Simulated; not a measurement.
TaTi:

```xyz
2
Lattice="1.6329 -2.2975 0.0000 1.6329 2.2975 0.0000 0.0000 0.0000 4.6841" Properties=species:S:1:pos:R:3 pbc="T T T"
Ta    0.0000    0.0000    0.0000
Ti    1.6329    0.0000    2.3421
```

The cell comes from a database or a generator and needn't be the stable form of this composition.

Base run:

| Item | Value |
| --- | --- |
| Program | unnamed code |
| Functional | LDA |
| Potentials or basis | all-electron LAPW, scalar-relativistic |
| Cutoff | 272 eV (chosen from the basis error) |
| Basis error allowed | 0.001 eV/atom |
| k mesh | 10 × 10 × 6 |
| Occupations | fermi-dirac, width 0.05 eV |
| Spin | no spin polarisation |

Its results: pressure -9.2 GPa.

Q: The run is repeated on the same cell with these changes: functional from LDA to r2SCAN. What comes out?

A: Pressure -0.1 GPa.

Wall times with 2 atoms in the input: LDA band structure, 44 s; r2SCAN band structure, 48 s. They ran on one thread of Arm Neoverse V2. Each time covers all that its run computed. The hosts were shared with other jobs. The program was a development build.
